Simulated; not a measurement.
ScAl: moving Sc off its site

ScAl, Pm-3m, a = 3.370 Å (as given, not relaxed at this level: -1.8 GPa). The structure is a Materials Project entry; whether it is the stable form wasn't checked. The program: PBEsol, PAW, 420 eV, Γ-centred 14×14×14 mesh on 2 atoms, Gaussian smearing 0.15 eV; no spin polarisation.

```
Sc Al
1.0
     3.37035    0.00000    0.00000
     0.00000    3.37035    0.00000
     0.00000    0.00000    3.37035
Sc Al
1 1
Cartesian
  1.6852 1.6852 1.6852
  0.0000 0.0000 0.0000
```

Atom 1 (Sc) moves by x along the unit vector (-0.577, -0.577, -0.577), with its periodic images; all else is held. y is the free energy of the cell over the start, F the force along the path summed over the moved atoms. Symmetry makes y even in x.

```tsv
x (Å)	y (meV)	F (eV/Å)
-0.200	?	?
-0.100	24.4	0.49
0.000	0.0	0.00
0.025	1.5	-0.12
0.050	6.1	-0.24
0.075	13.7	-0.37
0.125	38.2	-0.62
0.150	55.3	-0.75
0.175	75.6	-0.88
```

Fit y = c2 x² + c4 x⁴ to the energies of the other rows, give the force constant, and predict energy and force of the missing row.

Least squares on the rows shown. y = 2425 x² + 1428 x⁴. The force constant is 2 c2 = 4.85 eV/Å² (for all images moving together, not for a lone atom). With two atoms in a cubic cell this is the optical mode at Γ (in a metal it hangs on mesh and smearing): ω = 521.5 √(2 c2/μ) = 280 cm⁻¹ for μ = 16.86 u. The force −dy/dx at the missing row is 1.02 eV/Å (computed 1.02). At x = -0.200 the fit asked for gives 99.3 meV. The run gave 99.3 meV, the same to the digits shown.

Cost: 9 runs of about 2.8 core-minutes in all, on Intel Xeon Processor @ 2.50GHz (Skylake/Cascade Lake) (shared hosts).